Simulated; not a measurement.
MnPt:

```
Pt Mn
1.0
     2.83000    0.00000    0.00000
     0.00000    2.83000    0.00000
     0.00000    0.00000    3.66000
Pt Mn
1 1
Direct
  0.50000 0.50000 0.50000
  0.00000 0.00000 0.00000
```

| Item | Value |
| --- | --- |
| Program | unnamed code |
| Task | relaxation of cell and atoms |
| Functional | PBE |
| Potentials or basis | all-electron LAPW, scalar-relativistic |
| Basis error allowed | 0.001 eV/atom |
| k mesh | 9 × 9 × 7 |
| Occupations | fermi-dirac, width 0.05 eV |
| Spin | collinear spin, ferromagnetic start |
| Starting moments | [0.0, 4.0] μB |

At the start: volume 14.66 Å³/atom.

**Question.** Where does the relaxation end?

**Answer.** Over 6 steps the energy falls by 26.1 meV/atom and the volume is 15.15 Å³/atom (+3.3 %); space group P4/mmm (No. 123, to 0.05 Å); moment 4.44 μB per cell.

Step by step:
```csv
step,energy change (eV),largest force (eV/Å),volume (Å³)
1,0.0000,0.0000,29.31
2,-0.0335,0.0000,30.52
3,-0.0497,0.0000,30.65
4,-0.0521,0.0000,30.31
5,-0.0522,0.0000,30.29
6,-0.0523,0.0000,30.29
```

Final structure:
```
CELL_PARAMETERS angstrom
2.95794 0.00000 0.00000
0.00000 2.95794 0.00000
0.00000 0.00000 3.46247
ATOMIC_POSITIONS crystal
Pt 0.50000 0.50000 0.50000
Mn 0.00000 0.00000 0.00000
```

Run time: the PBE cell relaxation behind this (2 atoms in its input) took 2.1 min (wall time) on 2 threads of Arm Neoverse V1, with a peak memory of 0.62 GiB. Launch command: `dft run input.yaml --threads 2 --pin off --max-ram 6144MiB --backend cpu --events-out ev --progress --plain --runs-dir out`. The host was shared, so the time is rough. The program was a development build.
